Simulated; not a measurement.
Crystal: MnGaGe.

```
Ge Ga Mn
1.0
     3.94596    0.00000    0.00000
     0.00000    3.94596    0.00000
     0.00000    0.00000    5.91088
Ge Ga Mn
2 2 2
Direct
  0.50000 0.00000 0.71905
  0.00000 0.50000 0.28095
  0.50000 0.00000 0.29623
  0.00000 0.50000 0.70377
  0.50000 0.50000 0.00000
  0.00000 0.00000 0.00000
```

The cell is a database's computed one.

```yaml
Program: an electronic-structure code
Task: relaxation of cell and atoms
Functional: PBEsol
Potentials_or_basis: built-in PAW
Cutoff: "420 eV (not typed: the program's choice for these potentials)"
k_mesh: 7 × 7 × 5
Occupations: fermi-dirac, width 0.05 eV
Spin: collinear spin, ferromagnetic start
Starting_moments: "[0.0, 0.0, 0.0, 0.0, 4.0, 4.0] μB"
```

At the start: volume 15.34 Å³/atom.

Where does the relaxation end?

It ends after 6 steps and the volume is 14.43 Å³/atom (-5.9 %); space group P4/nmm (No. 129, to 0.05 Å); moment 3.42 μB per cell.

The path:
```tsv
step	energy change (eV)	largest force (eV/Å)	volume (Å³)
1	0.0000	0.3130	92.04
2	-0.1140	0.2910	87.52
3	-0.1330	0.0975	86.04
4	-0.1351	0.0127	86.63
5	-0.1352	0.0007	86.57
6	-0.1337	0.0007	86.57
```

Final structure:
```cif
data_structure
_symmetry_space_group_name_H-M 'P 1'
_symmetry_Int_Tables_number 1
_cell_length_a 3.8795
_cell_length_b 3.8795
_cell_length_c 5.7520
_cell_angle_alpha 90.000
_cell_angle_beta 90.000
_cell_angle_gamma 90.000
_cell_volume 86.57
loop_
_atom_site_label
_atom_site_type_symbol
_atom_site_fract_x
_atom_site_fract_y
_atom_site_fract_z
_atom_site_occupancy
Ge1 Ge 0.50000 0.00000 0.72400 1
Ge2 Ge 0.00000 0.50000 0.27600 1
Ga1 Ga 0.50000 0.00000 0.29298 1
Ga2 Ga 0.00000 0.50000 0.70702 1
Mn1 Mn 0.50000 0.50000 0.00000 1
Mn2 Mn 0.00000 0.00000 0.00000 1
```

Caveat: the plane-wave basis is chosen anew once the cell has moved, so the energies of steps on either side of that aren't comparable; the PAW data sets come from PBE, with cores solved anew for the run's functional, which leaves a small shift of forces and pressure.

Time and hardware: the PBEsol cell relaxation behind this (6 atoms in its input) took 62 s on 2 threads of Intel Xeon Platinum 8488C (Sapphire Rapids), with a peak memory of 0.65 GiB. Launch command: `dft run input.yaml --threads 2 --pin off --max-ram 5632MiB --backend cpu --events-out ev --progress --plain --runs-dir out`. The host was shared with other jobs. The program was a development build.
